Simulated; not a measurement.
Stability checks on a candidate for CuNi3

It was relaxed at this level from a Materials Project cell.

Theory: DFT PBE, scalar-relativistic, plane waves, PAW. The final run on the 4-atom cell used 420 eV, a Γ-centred 18×18×18 mesh, 0.10 eV smearing and collinear spin.

```
Cu Ni
1.0
    -1.77407    1.77407    3.53273
     1.77407   -1.77407    3.53273
     1.77407    1.77407   -3.53273
Cu Ni
1 3
Direct
  0.00000 0.00000 0.00000
  0.75000 0.25000 0.50000
  0.25000 0.75000 0.50000
  0.50000 0.50000 0.00000
```

Energies over the elements count from the elements' standard structures at the same level, with no fitted energy shifts.

Task: These tests were run: energy against the elements; phonons at Γ; elastic tensor. What do they show?

Result:

```json
{"test": "energy against the elements", "result": "+0.03 eV/atom"}
{"test": "phonons at Γ", "result": "lowest optical mode 196 cm⁻¹"}
{"test": "elastic tensor", "result": "least eigenvalue 88 GPa"}
```

It fails one test: energy against the elements. It may still be a metastable minimum.

For metals, differences of a few meV/atom aren't resolved. The magnetic state reached may not be the lowest. The run for the phonons used an 18×18×18 k mesh and Gaussian smearing of 0.20 eV. The run for the elastic tensor used an 18×18×18 k mesh and Gaussian smearing of 0.20 eV. The cell carries site moments Ni 0.5 (×2), 0.6 μB.

Wall-clock times, where recorded: PBE single point (4 atoms), 8.9 s; PBE cell relaxation (2 runs, 4 atoms), 26 s to 1.8 min each; PBE elastic-constant run (4 atoms), 27 min; PBE phonon run, 35 min. They ran on 4 threads of Arm Neoverse V1. The times give a sense of scale, and aren't a controlled comparison. The hosts were shared, and the program was a development build.
